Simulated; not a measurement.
Debugging a formation energy from the elements of YPd3 and its elements (unnamed code through its Python package).

`ypd3_formation.py`
```python
from collections import Counter
import warnings

import dft
import numpy as np

config = {
    "k_spacing": 0.16,
    "occupations": "cold",
    "smearing_width": 0.05,
    "beta": 0.005,
    "max_iterations": 80,
}

PHASES = {
    "YPd3": (
        [(4.068, 0.0, 0.0), (0.0, 4.068, 0.0), (0.0, 0.0, 4.068)],
        [
            ("Y", (0.0, 0.0, 0.0)),
            ("Pd", (0.0, 0.5, 0.5)),
            ("Pd", (0.5, 0.0, 0.5)),
            ("Pd", (0.5, 0.5, 0.0)),
        ],
    ),
    "Y": (
        [(3.6474, 0.0, 0.0), (-1.8237, 3.15874, 0.0), (0.0, 0.0, 5.7306)],
        [
            ("Y", (1 / 3, 2 / 3, 0.25)),
            ("Y", (2 / 3, 1 / 3, 0.75)),
        ],
    ),
    "Pd": (
        [(0.0, 1.9465, 1.9465), (1.9465, 0.0, 1.9465), (1.9465, 1.9465, 0.0)],
        [
            ("Pd", (0.0, 0.0, 0.0)),
        ],
    ),
}


def build(vectors, sites):
    crystal = dft.Crystal(lattice=dft.Lattice.of(vectors))
    for symbol, position in sites:
        crystal = crystal.atom(symbol, position)
    return crystal


def run_phase(name, crystal):
    calc = (
        crystal.calculation()
        .functional(dft.Functional.PBESOL)
        .basis(17 * dft.Ha)
        .kpoints(spacing=config["k_spacing"])
        .occupations(config["occupations"], width=config["smearing_width"])
        .mixing("anderson", beta=config["beta"], ndim=1)
        .scf(max_iterations=config["max_iterations"])
        .stress()
    )
    calc = calc.relax(force_tolerance=0.02, max_steps=30, fix_cell=["shape"])
    return calc.run()


def counts(outcome):
    return Counter(site.symbol for site in outcome.lattice.sites)

def formation_energy(outcome, mu):
    n = counts(outcome)
    return (outcome.report["energy_sigma0_ev"] - sum(k * mu[element] for element, k in n.items())) / sum(n.values())


def volume_per_atom(outcome):
    return abs(np.linalg.det(outcome.lattice.cell_ang)) / len(outcome.lattice.sites)

warnings.simplefilter("ignore")

phases = {name: build(*cell) for name, cell in PHASES.items()}

done = {}
for name, crystal in phases.items():
    done[name] = run_phase(name, crystal)
    print(f"{name}: {done[name].report['energy_sigma0_ev']:.4f} eV, {len(done[name].lattice.sites)} atoms")

references = {"Y": "Y", "Pd": "Pd"}
mu = {element: done[name].report["energy_sigma0_ev"] / len(done[name].lattice.sites) for element, name in references.items()}

target = done["YPd3"]
heat = formation_energy(target, mu)
n = counts(target)
print("cell content:", dict(n), " volume", round(volume_per_atom(target), 3), "A^3/atom")
print("formation energy", round(heat, 4), "eV/atom,", round(heat * sum(n.values()), 4), "eV per cell")
print("bound against the elements" if heat < 0 else "unbound against the elements")
```

`python ypd3_formation.py` gives:
```text
Traceback (most recent call last):
  File "ypd3_formation.py", line 80, in <module>
    done[name] = run_phase(name, crystal)
                 ~~~~~~~~~^^^^^^^^^^^^^^^
  File "ypd3_formation.py", line 60, in run_phase
    return calc.run()
           ~~~~~~~~^^
  ...
dft.NonConvergedError: did not converge after 80 iterations: dr2 = 2.06e-5 (threshold 1.00e-7), under the density mixer `anderson`; raise `scf.max_iter`, which need not help a stalled SCF, or adjust the mixing (`scf.mixing`) or, under a smearing, its width (`scf.occupations.width`, in either direction: another width is another result); this SCF holds its density and magnetisation to the symmetry operations that it keeps, and cannot end on a state that breaks one of them: if the state sought breaks one, re-run with `crystal.symmetry.detect: false`, without `crystal.symmetry.time_reversal: true`, on a non-collinear deck whose state breaks time reversal, with `crystal.symmetry.time_reversal: false` beside it (there exact exchange or a DFT+U term alone can polarise the run; a magnetic state wants starting moments), where the deck allows it (that run may end on another state, and need not converge either); this run sums exchange and correlation on more points than the dense box has (`basis.xc_grid`), where a deck that converges on the dense box may not converge: try another level (where the key is left out runs that use forces, runs that use the stress, dielectric runs by a finite [...]
```
(Library frames cut from the traceback.)

Why does it end like this?

The fault: the mixing step is far too small. Mended:

```diff
--- before
+++ after
@@ -7,2 +7,3 @@
 config = {
+    "max_iterations": 80,
     "k_spacing": 0.16,
@@ -10,4 +11,2 @@
     "smearing_width": 0.05,
-    "beta": 0.005,
-    "max_iterations": 80,
 }
@@ -52,6 +51,5 @@
         .basis(17 * dft.Ha)
+        .scf(max_iterations=config["max_iterations"])
         .kpoints(spacing=config["k_spacing"])
         .occupations(config["occupations"], width=config["smearing_width"])
-        .mixing("anderson", beta=config["beta"], ndim=1)
-        .scf(max_iterations=config["max_iterations"])
         .stress()
```

With that change:

Output of `python ypd3_formation.py`:
```text
YPd3: -24518.4824 eV, 4 atoms
Y: -7590.1370 eV, 2 atoms
Pd: -6906.6500 eV, 1 atoms
cell content: {<Element.Y: 'Y'>: 1, <Element.PD: 'Pd'>: 3}  volume 16.692 A^3/atom
formation energy -0.8659 eV/atom, -3.4638 eV per cell
bound against the elements
```

What to keep in mind:
- Absolute energies stand on the zero of these potentials, so only differences at equal settings mean something.
- Atoms and volume are relaxed with the cell's shape held, which in cells of lower than cubic symmetry can hide stresses and shift volumes.
- The cells come from databases of deposited and of computed structures, and not all need be stable phases.
- The compound is the structure given, not necessarily its lowest; energies are at zero temperature, with no correction for gases. A semilocal functional's error on such energies is often 0.05 to 0.1 eV an atom, and 0.1 to 0.3 eV against gases such as O2 or F2.
- Finished in 37 s on 1 thread of Arm Neoverse V2, with other jobs on the host, peak memory 0.5 GiB.
